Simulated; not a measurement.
**AlGaN₂ (P3m1), random displacements**

All numbers below come from an electronic-structure code, DFT PBE, scalar-relativistic, plane waves, PAW. Cutoff 420 eV, Γ-centred 6×6×4 k-points, Gaussian smearing of 0.05 eV. The mesh is coarse. No spin polarisation. Energies are free energies at this smearing, counted from the undisturbed cell; pressure is positive in compression.

The undisturbed cell (as given, not relaxed at this level, and it needn't be the usual structure):

```
Al Ga N
1.0
     3.14528    0.00000    0.00000
    -1.57264    2.72389    0.00000
     0.00000    0.00000    5.09689
Al Ga N
1 1 2
Direct
  0.00000 0.00000 0.99926
  0.66667 0.33333 0.49717
  0.66667 0.33333 0.11180
  0.00000 0.00000 0.62816
```

The atoms are displaced (Å, in the unstrained cell):

```tsv
atom	ux	uy	uz
Al1	-0.129	-0.142	-0.101
Ga2	-0.155	-0.294	0.010
N3	-0.122	0.073	0.142
N4	0.406	0.364	-0.051
```

Strain (Voigt, engineering shear): (-0.0032, -0.0038, -0.0127, -0.0348, -0.0239, 0.0052).

**Question.** What are the energy change, the stress and the forces?

**Answer.** ΔE = 3595.7 meV/atom; stress (xx, yy, zz, yz, xz, xy; compression positive) (203.10, 19.92, 86.90, -34.08, -125.21, 54.04) GPa; gap on the mesh 1.90 eV.
| atom | Fx (eV/Å) | Fy | Fz |
| --- | --- | --- | --- |
| Al1 | 0.65 | 2.64 | 0.69 |
| Ga2 | 55.46 | 14.52 | -33.68 |
| N3 | 0.93 | -1.87 | -2.62 |
| N4 | -57.03 | -15.29 | 35.60 |

Cost: 1 run of about 0.061 core-minutes, on Intel Xeon 6975P-C (Granite Rapids) (shared hosts).